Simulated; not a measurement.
Relaxation of CaZn₂P₂

Theory: DFT r2SCAN, scalar-relativistic, plane waves, PAW. (500 eV cutoff, 12×12×4 k-mesh, Gaussian smearing of 0.02 eV, no spin polarisation)

What was changed: uniaxial strain along a, with b, c and atoms relaxed: +1.0 %.

Command:

```bash
dft run input.yaml --threads 1 --pin off --max-ram 2560MiB --backend cpu --events-out ev --progress --plain --runs-dir out
```

Input:

```yaml
crystal:
  lattice:
    - [4.0531359399, 0.0, 0.0]
    - [-2.02656797, 3.466676626, 0.0]
    - [0.0, 0.0, 6.7963849006]
  atoms:
    - { symbol: Ca, position: [0.0, 0.0, 0.0] }
    - { symbol: Zn, position: [0.3333333333, 0.6666666667, 0.6332289873] }
    - { symbol: Zn, position: [0.6666666667, 0.3333333333, 0.3667710127] }
    - { symbol: P, position: [0.3333333333, 0.6666666667, 0.263523376] }
    - { symbol: P, position: [0.6666666667, 0.3333333333, 0.736476624] }
basis:
  ecutwfc: 500
kpoints:
  mp_grid: { grid: [12, 12, 4] }
hamiltonian:
  xc: r2scan
scf:
  occupations: { method: gaussian, width: 0.02 }
output:
  forces: true
  stress: true
  eigenvalues: true
relax:
  adjacent_minimum: "off"
  f_tol: 0.008
  max_steps: 40
  cell: { stress_tol: 0.015, fix: [a, angles] }
```

F is the free energy. Steps run on the plane waves of an earlier cell, but the last one, and at times one on the way, on a freshly chosen basis, so a repeated geometry can differ a little in energy. The held parts of the cell keep their stress, so P needn't end at zero.

Steps:

```csv
step,F − F(1) (eV),largest force component (eV/Å),V (Å³/atom),P (GPa)
1,0.0000,0.036,19.099,-0.40
2,-0.0002,0.022,19.112,-0.45
3,-0.0002,0.004,19.110,-0.46
4,-0.0002,0.003,19.118,-0.48
5,-0.0003,0.003,19.118,-0.48
```

Relaxed structure:

```xyz
5
Lattice="4.0531 -0.0006 0.0000 -2.0270 3.4686 0.0000 0.0000 0.0000 6.8000" Properties=species:S:1:pos:R:3 pbc="T T T"
Ca    0.0000    0.0000    0.0000
Zn   -0.0002    2.3059    4.3077
Zn    2.0263    1.1621    2.4923
P    -0.0003    2.3128    1.7922
P     2.0264    1.1553    5.0079
```

It takes space group C2/m (No. 12, monoclinic). The conventional cell has a = 6.937 Å, b = 4.053 Å, c = 6.800 Å, α = 90.00°, β = 90.00°, γ = 90.00°. Ca (site symmetry 2/m) is surrounded by 6 P at 2.93 to 2.94 Å. Zn (site symmetry m) is surrounded by 4 P at 2.42 to 2.52 Å. Around P (site symmetry m) lie 4 Zn at 2.42 to 2.52 Å.

The run converged. Time: 9.3 min on 1 thread of Arm Neoverse V1 (shared host), peak memory 1.1 GiB.